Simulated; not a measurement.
**SCF settings study, SrTiO3**

System: SrTiO3, a measured crystal structure (space group I4/mcm); the cell holds 10 atoms. Source: COD entry 2310687; it may be a high-temperature, high-pressure or metastable form.

```yaml
crystal:
  lattice:
    - [-2.75550, 2.75550, 3.89800]
    - [2.75550, -2.75550, 3.89800]
    - [2.75550, 2.75550, -3.89800]
  atoms:
    - { symbol: Sr, position: [0.75000, 0.25000, 0.50000] }
    - { symbol: Sr, position: [0.25000, 0.75000, 0.50000] }
    - { symbol: O, position: [0.25000, 0.25000, 0.00000] }
    - { symbol: O, position: [0.75000, 0.75000, 0.00000] }
    - { symbol: Ti, position: [0.00000, 0.00000, 0.00000] }
    - { symbol: Ti, position: [0.50000, 0.50000, 0.00000] }
    - { symbol: O, position: [0.74510, 0.24510, 0.99020] }
    - { symbol: O, position: [0.24510, 0.25490, 0.50000] }
    - { symbol: O, position: [0.25490, 0.75490, 0.00980] }
    - { symbol: O, position: [0.75490, 0.74510, 0.50000] }
```

Atoms are numbered from 1 in the order listed.

These are results of DFT, PBE, PAW, plane waves, scalar-relativistic (development build ahead of 0.2.0), not measurements.

```json
{"Plane-wave cutoff": "420 eV", "k-point mesh": "4×4×5 (Γ-centred)", "Occupations": "Gaussian smearing, 0.02 eV", "Valence electrons": "80", "Spin": "off"}
```

The starting density is a sum of atomic densities corrected by a trained network, so it is already close to self-consistency.

Gaps of semilocal functionals run low against measured ones.

The mesh has less symmetry than the lattice, which lowers the symmetry of the run.

The run was started with:
```sh
dft run input.yaml --threads 2 --pin off --max-ram 5120MiB --backend cpu --events-out ev --progress --plain --runs-dir out
```

Machine: 2 threads of Intel(R) Xeon(R) Platinum 8175M CPU @ 2.50GHz (Skylake/Cascade Lake), with other jobs on the host.

Each row changes the named settings. The search for lower states is off throughout, and rows that name a mixer don't switch to direct minimisation unless they say so. “A, then B” is a new run with the settings A changed by B. Counts include iterations that the program adds to test a close or to solve more bands, and some failed runs stop two short of their limit.

```csv
settings,iteration limit,outcome,wall time (s),result against the default run
default SCF settings,default,converged in 6 iterations,4,reference
"MSR1 mixing, preconditioner LDOS",70,converged in 8 iterations,4.9,the same free energy
misspelt key scf.mixing.betta,default,input refused,0.03,"YAML parse error: error: line 27 column 13: unknown field `betta`, expected one of algorithm, preconditioner, beta, beta_mag, beta_mag_transverse, tau, ndim, q_tf, eps_inf, rho_ref, vacuum_switching, restart, globalisation, [...]"
"Fermi–Dirac width 0.001 eV, no switch to direct minimisation",70,converged in 6 iterations,4.3,"free energy unchanged, zero-width estimate unchanged"
"Anderson, β 1.0, history 8, no preconditioner",70,converged in 8 iterations,4.9,the same free energy
iteration limit 15,15,converged in 6 iterations,4,the same free energy
"Broyden, β 0.5, preconditioner LDOS",70,converged in 7 iterations,4.3,the same free energy
"Anderson, β 0.2, history 8, no preconditioner",70,converged in 8 iterations,4.7,the same free energy
"one k-point (Gamma), no switch to direct minimisation",70,converged in 8 iterations,0.89,"free energy shifted by +1264 meV/atom, forces change by up to 0.703 eV/Å, pressure 29.2 GPa against 5.5"
cutoff in an unknown unit,default,input refused,0.03,YAML parse error: error: line 21 column 12: unknown unit factor `ev/atom` [...]
```

With the default settings (MSR1 mixing, preconditioner Resta) the run converges, with a gap of 1.90 eV on the k-mesh. At the default threshold and band count the same state takes 6 iterations at best (“default SCF settings”) and 8 at worst (“Anderson, β 0.2, history 8, no preconditioner”). 2 of 10 runs gave no result.
